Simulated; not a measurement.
CdTe: the effect of functional

The system is CdTe.

```
Te Cd
1.0
     4.63327    0.00000    0.00000
    -2.31663    4.01253    0.00000
     0.00000    0.00000    7.60243
Te Cd
2 2
Direct
  0.66667 0.33333 0.87464
  0.33333 0.66667 0.37464
  0.66667 0.33333 0.50036
  0.33333 0.66667 0.00036
```

Measurements of this composition are mostly on another form, of space group No. 216.

Alike in all runs:

* Program: an electronic-structure code
* Task: band structure
* Potentials or basis: built-in PAW
* Cutoff: 420 eV (not typed: the program's choice for these potentials)
* k mesh: 7 × 7 × 4
* Occupations: fermi-dirac, width 0.05 eV
* Spin: no spin polarisation

```tsv
functional	gap on the mesh (eV)	pressure (GPa)
LDA	0.43	-2.8
PBE	0.69	1.0
PBEsol	?	?
```

Problem. What does the run with functional PBEsol give?

Solution. gap on the mesh 0.59 eV; pressure -1.3 GPa.

Caveats: spin-orbit coupling is left out, which moves the levels of the heavy elements; the PAW data sets come from PBE, with cores solved anew for the run's functional, which leaves a small shift of forces and pressure (some runs).

Wall-clock times with 4 atoms in the input: PBEsol band structure, 23 s on 2 threads of Intel Xeon at 2.7 GHz; PBE band structure, 30 s on 2 threads of Intel Xeon at 2.7 GHz; LDA band structure, 47 s on one thread of Intel Xeon at 2.3 GHz. Each time covers all that its run computed. The hosts were shared, so the times are rough. The program was a development build.
